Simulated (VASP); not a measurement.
Set up this calculation in VASP 6.6.1, as the native input.

| Item | Value |
| --- | --- |
| Task | single point |
| Functional | PBE |
| Dispersion | D3(BJ) |
| Potentials or basis | VASP PAW PBE potentials, release 64 (Ni, O) |
| Cutoff | 520 eV |
| k mesh | 12 × 12 × 6 |
| Occupations | gaussian, width 0.02 eV |
| Spin | no spin polarisation |
| Dipole correction | no |
| Further INCAR settings | ALGO = Fast; EDIFF = 1e-07; NBANDS = 18 |

The structure of NiO2 lies in POSCAR:

```
NiO2
1.0
    2.4366534757     -1.4068195891     -0.0003836301
    2.4366534757      1.4068195891     -0.0003836301
   -1.6073183280      0.0000000000      4.4814566905
Ni O
1 2
Direct
    0.0000000000      0.0000000000      0.0000000000
    0.7359720342      0.7359720342      0.2101184395
    0.2640279658      0.2640279658      0.7898815605
```

These files were run (other wordings do the same):

INCAR

```
SYSTEM = NiO2
ALGO = Fast
EDIFF = 1E-7
ENCUT = 520
GGA = PE
ISIF = 2
ISMEAR = 0
IVDW = 12
LASPH = .True.
LCHARG = .True.
LELF = .True.
LREAL = .False.
LVHAR = .True.
LWAVE = .False.
NBANDS = 18
NELM = 100
PREC = Accurate
SIGMA = 0.02
```

KPOINTS

```
k-points
0
Gamma
  12 12 6
  0 0 0
```

Potentials or basis: VASP PAW PBE potentials, release 64 (Ni, O).

The run is started by

```bash
$ cat potpaw_PBE.64/Ni/POTCAR potpaw_PBE.64/O/POTCAR > POTCAR
$ mpirun -np 1 vasp_std > vasp.out
```

Results of the run:

```json
{"Pressure": "0.7 GPa", "Largest force": "0.069 eV/Å", "Band gap on the k mesh": "0.92 eV, indirect (least direct gap 1.12 eV)", "Dispersion energy per atom": "-0.158 eV"}
```

Run time: 70 s on 1 thread of Intel(R) Xeon(R) 6975P-C (Granite Rapids) (shared host), peak memory 0.26 GiB.
